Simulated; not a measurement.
# Al2O3: the cost of one run

Method: DFT, PBE, plane-wave PAW, default files, scalar-relativistic, as far as a step names no other.

1 further run of the same task is left out (it didn't finish).

## Step 1: Starting point

It takes space group P1 (No. 1, triclinic). Conventional cell: a = 5.547 Å, b = 5.557 Å, c = 9.242 Å, α = 79.15°, β = 81.20°, γ = 60.16°. Al (site symmetry 1) is surrounded by 4 O at 1.73 to 1.81 Å. Al (site symmetry 1) has 5 O at 1.79 to 2.08 Å as nearest neighbours. Al (site symmetry 1) is surrounded by 6 O at 1.86 to 2.05 Å. Around Al (site symmetry 1) lie 5 O at 1.81 to 1.95 Å. Around Al (site symmetry 1) lie 4 O at 1.77 to 1.82 Å. Around Al (site symmetry 1) lie 6 O at 1.80 to 1.97 Å. Al (site symmetry 1) has 6 O at 1.81 to 2.02 Å as nearest neighbours. Al (site symmetry 1) is surrounded by 4 O at 1.74 to 1.82 Å. Only part of the 25 independent sites is listed.

As a file:

```cif
data_structure
_symmetry_space_group_name_H-M 'P 1'
_symmetry_Int_Tables_number 1
_cell_length_a 5.5470
_cell_length_b 5.5572
_cell_length_c 9.2418
_cell_angle_alpha 79.155
_cell_angle_beta 81.201
_cell_angle_gamma 60.162
_cell_volume 242.12
loop_
_atom_site_label
_atom_site_type_symbol
_atom_site_fract_x
_atom_site_fract_y
_atom_site_fract_z
_atom_site_occupancy
Al1 Al 0.66872 0.74632 0.12290 1
Al2 Al 0.08264 0.01175 0.01472 1
Al3 Al 0.01362 0.03828 0.31016 1
Al4 Al 0.99735 0.51994 0.33032 1
Al5 Al 0.11726 0.12722 0.63086 1
Al6 Al 0.09951 0.57219 0.82355 1
Al7 Al 0.77848 0.82331 0.55735 1
Al8 Al 0.48798 0.47982 0.49527 1
Al9 Al 0.59438 0.56869 0.82530 1
Al10 Al 0.58893 0.08833 0.82114 1
O1 O 0.31344 0.90034 0.17001 1
O2 O 0.14165 0.67282 0.43130 1
O3 O 0.88966 0.85440 0.18648 1
O4 O 0.87975 0.39365 0.20109 1
O5 O 0.14850 0.17388 0.43490 1
O6 O 0.93404 0.92822 0.69074 1
O7 O 0.93017 0.47341 0.69090 1
O8 O 0.68598 0.14959 0.43707 1
O9 O 0.67297 0.66361 0.44301 1
O10 O 0.75279 0.21452 0.92436 1
O11 O 0.44735 0.44001 0.69637 1
O12 O 0.46737 0.93361 0.68952 1
O13 O 0.73979 0.72773 0.92655 1
O14 O 0.24453 0.21890 0.91541 1
O15 O 0.25312 0.70945 0.92070 1
```

## Step 2: Gradients at the starting positions

File input.yaml:

```yaml
crystal:
  lattice:
    - [5.5469954765, 0.0, 0.0]
    - [2.7649812769, 4.8205526241, 0.0]
    - [1.4136868422, 1.1937782997, 9.0546812573]
  atoms:
    - { symbol: Al, position: [0.66872128, 0.74631505, 0.12290487] }
    - { symbol: Al, position: [0.08264281, 0.01175328, 0.01472315] }
    - { symbol: Al, position: [0.01361506, 0.03828194, 0.31016049] }
    - { symbol: Al, position: [0.9973478, 0.51994451, 0.33032472] }
    - { symbol: Al, position: [0.11725901, 0.12721542, 0.63085858] }
    - { symbol: Al, position: [0.0995121, 0.57219239, 0.82354916] }
    - { symbol: Al, position: [0.77848349, 0.82331394, 0.5573463] }
    - { symbol: Al, position: [0.4879825, 0.47982056, 0.49527181] }
    - { symbol: Al, position: [0.59438296, 0.56869263, 0.82530017] }
    - { symbol: Al, position: [0.58892566, 0.08832546, 0.82114309] }
    - { symbol: O, position: [0.31344263, 0.90033951, 0.17001062] }
    - { symbol: O, position: [0.14165102, 0.67282048, 0.43130128] }
    - { symbol: O, position: [0.88966021, 0.85439666, 0.18648395] }
    - { symbol: O, position: [0.87974605, 0.39364635, 0.20108982] }
    - { symbol: O, position: [0.14849847, 0.17388364, 0.43489524] }
    - { symbol: O, position: [0.93403863, 0.92822291, 0.6907443] }
    - { symbol: O, position: [0.93017362, 0.4734079, 0.69089982] }
    - { symbol: O, position: [0.68597728, 0.14959067, 0.43707187] }
    - { symbol: O, position: [0.6729745, 0.66361225, 0.44301308] }
    - { symbol: O, position: [0.75279499, 0.21452152, 0.92435613] }
    - { symbol: O, position: [0.44735267, 0.44001313, 0.69636826] }
    - { symbol: O, position: [0.46737479, 0.93361357, 0.68952415] }
    - { symbol: O, position: [0.73979352, 0.7277263, 0.92655074] }
    - { symbol: O, position: [0.24453221, 0.2189028, 0.91540606] }
    - { symbol: O, position: [0.25311672, 0.70944816, 0.92070236] }
kpoints:
  mp_grid: { grid: [5, 5, 3] }
scf:
  occupations: { method: fermi_dirac, width: 0.02 }
hamiltonian:
  xc: pbe
  pseudopotentials: { kind: paw }
output:
  forces: true
  stress: true
  populations: true
  efg:
    quadrupole_moments_barn: { Al: 0.1466, O: -0.02558 }
    contact_densities: true
```

Launch:

```console
> dft run input.yaml --threads 1 --pin off --max-ram 2560MiB --backend cpu --events-out ev --progress --plain --runs-dir out
```

What time and memory should one allow on 1 thread of Arm Neoverse V2, shared host?

About 2.3 min, with a peak of 0.85 GiB.
